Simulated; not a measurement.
A vibration from a frozen displacement in GeS$_{2}$

Theory: DFT PBEsol, scalar-relativistic, plane waves, PAW. Cutoff 420 eV, Γ-centred 8×8×4 k-points, Gaussian smearing of 0.05 eV. No spin polarisation. Energies are free energies at this smearing, counted from the undisturbed cell; pressure is positive in compression.

Zero of the scan (relaxed at this level; this form isn't the usual structure):

```
CELL_PARAMETERS angstrom
3.47058 0.00000 0.00000
0.00000 3.47058 0.00000
0.00000 0.00000 11.07014
ATOMIC_POSITIONS crystal
Ge 0.00000 0.00000 0.50000
Ge 0.50000 0.50000 0.00000
S 0.00000 0.50000 0.87170
S 0.00000 0.50000 0.37170
S 0.50000 0.00000 0.62830
S 0.50000 0.00000 0.12830
```

The cell holds layers and no dispersion correction was added, so their binding is poorly described.

Atom 3 (S) is moved by x along the Cartesian unit vector (0.000, 1.000, 0.000); the cell and all other atoms stay fixed. The cell's volume is 133.34 Å³; the moved atoms weigh 32.060 u together and the others 241.440 u. Some rows repeat others by symmetry and weren't run.

```
  x (Å)  ΔE (meV/cell) total force on the moved atoms along the move (eV/Å) pressure (GPa)
-0.6000         311.56                                                1.1890         -0.9139
-0.5400         245.06                                                1.0287         -0.7715
-0.4800         187.97                                                0.8759         -0.6325
-0.4200         139.77                                                0.7324         -0.5004
-0.3600          99.86                                                0.5997         -0.3784
-0.2400          42.29                                                0.3671         -0.1766
-0.1200          10.23                                                0.1725         -0.0472
 0.0000           0.00                                                0.0000         -0.0026
 0.1200          10.23                                               -0.1725         -0.0472
 0.2400          42.29                                               -0.3671         -0.1766
 0.3600          99.86                                               -0.5997         -0.3784
 0.4200         139.77                                               -0.7324         -0.5004
 0.4800         187.97                                               -0.8759         -0.6325
 0.5400         245.06                                               -1.0287         -0.7715
 0.6000         311.56                                               -1.1890         -0.9139
```

Problem. What frequency belongs to this motion?

Solution. The force constant is k = −dF/dx = 1.438 eV/Å², from the parabola through x = -0.1200, 0 and 0.1200. In every cell the moved atoms swing against the rest, so the mass is μ = m₁m₂/(m₁ + m₂) = 28.302 u, and ν̃ = 521.5 cm⁻¹ × √(|k|/μ) = 118 cm⁻¹. The pattern needn't be a normal mode: ν̃² is then a weighted mean of the squared nonzero frequencies at the zone centre of this cell, taken without macroscopic field, so it lies between the lowest and the highest of them.

Problem. How far does the harmonic law reach?

Solution. At x = -0.600 Å, kx²/2 = 258.75 meV against the computed 311.56 meV (+20.4 %): the well stiffens in this direction at large amplitude.

Problem. The pressure changes with x². What does that say about the frequency under compression?

Solution. With E = k(V)x²/2, k ∝ V^(−2γ) and x scaling with the cell as V^(1/3), P − P0 = −∂E/∂V = (2γ − 2/3) ΔE/V. At x = 0.2400 Å, V(P − P0) = 133.34 × -0.17405 / 160.2 eV = -144.85 meV and ΔE = 42.29 meV, so γ = 1/3 + V(P − P0)/(2ΔE) = -1.38. This is the Grüneisen parameter of the motion under uniform scaling of the cell: shrinking the cell evenly by 1 % in volume lowers the frequency by about 1.38 %.

Cost: 8 runs of about 3.8 core-minutes in all, on Arm Neoverse V2 (shared hosts).

The moved sulfur bridges two germanium atoms, and its displacement is perpendicular to the Ge–S–Ge plane. To first order neither bond changes length, so the restoring force comes mainly from bending the angles at germanium and from weaker non-bonded contacts, which explains a low frequency in a network of strong, largely covalent bonds. At second order both bonds lengthen whichever way the atom moves. This stretching adds a quartic term to the energy and probably accounts for most of the stiffening at large amplitude.

The same geometry explains the negative Grüneisen parameter. The stretched bonds pull the cell inwards, hence the negative pressure; conversely, bonds shortened by uniform compression push the sulfur sideways and weaken its transverse restoring force, like a string losing tension. The softening needn't carry over to hydrostatic pressure, which in a layered crystal mainly closes the gaps between layers and may leave the Ge–S bonds almost unchanged.
